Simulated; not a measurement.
# Relaxing Li₂CO₃

Level of theory: DFT r2SCAN, scalar-relativistic, plane waves, PAW. Cutoff 500 eV, Γ-centred k mesh, Gaussian smearing, no spin polarisation in the final step.

The start is a database structure of Li₂CO₃, space group P6_3/mcm (No. 193).

```
CELL_PARAMETERS angstrom
4.65345 0.00000 0.00000
-2.32672 4.03000 0.00000
0.00000 0.00000 5.38293
ATOMIC_POSITIONS crystal
Li 0.66667 0.33333 0.50000
Li 0.33333 0.66667 0.50000
Li 0.66667 0.33333 0.00000
Li 0.33333 0.66667 0.00000
C 0.00000 0.00000 0.75000
C 0.00000 0.00000 0.25000
O 0.00000 0.28009 0.25000
O 0.00000 0.71991 0.75000
O 0.71991 0.71991 0.25000
O 0.28009 0.28009 0.75000
O 0.28009 0.00000 0.25000
O 0.71991 0.00000 0.75000
```

Steps on the 6×6×4 mesh (12 atoms). 4 of 5 steps are shown, and the free energy counts from the last. Trial steps that were taken back and renewals of the plane-wave basis can be among the rows.

| step | ΔF (meV/atom) | V (Å³/atom) | P (GPa) | largest force component (eV/Å) |
| --- | --- | --- | --- | --- |
| 1 | 5.7 | 8.41 | -5.70 | 0.661 |
| 2 | 1.0 | 8.22 | -2.36 | 0.180 |
| 3 | -0.2 | 8.02 | 0.22 | 0.022 |
| 5 | 0.0 | 8.04 | 0.08 | 0.002 |

A final relaxation ran on a 6×6×4 mesh. The relaxed crystal, P6_3/mcm (No. 193):

```cif
data_structure
_symmetry_space_group_name_H-M 'P6_3/mcm'
_symmetry_Int_Tables_number 193
_cell_length_a 4.5866
_cell_length_b 4.5866
_cell_length_c 5.2948
_cell_angle_alpha 90.000
_cell_angle_beta 90.000
_cell_angle_gamma 120.000
_cell_volume 96.46
loop_
_atom_site_label
_atom_site_type_symbol
_atom_site_symmetry_multiplicity
_atom_site_Wyckoff_symbol
_atom_site_fract_x
_atom_site_fract_y
_atom_site_fract_z
_atom_site_occupancy
Li1 Li 4 d 0.66667 0.33333 0.50000 1
C1 C 2 a 0.00000 0.00000 0.75000 1
O1 O 6 g 0.00000 0.28131 0.25000 1
```

```json
{"Volume per atom": "8.04 Å³", "Density": "2.54 g/cm³", "Energy over the elements": "-1.977 eV/atom", "Gap on the 6×6×4 mesh": "4.46 eV"}
```

The zero of energy is the elements' standard structures at the same level (O₂ as a molecule); no fitted shifts are applied.

The final run used a 6×6×4 mesh on its 12-atom cell and 0.02 eV smearing.

Symmetry constrained the relaxation, so the result can be a saddle point.

Cost: 3 runs of about 1.9 core-minutes in all, on Arm Neoverse V1 (shared hosts).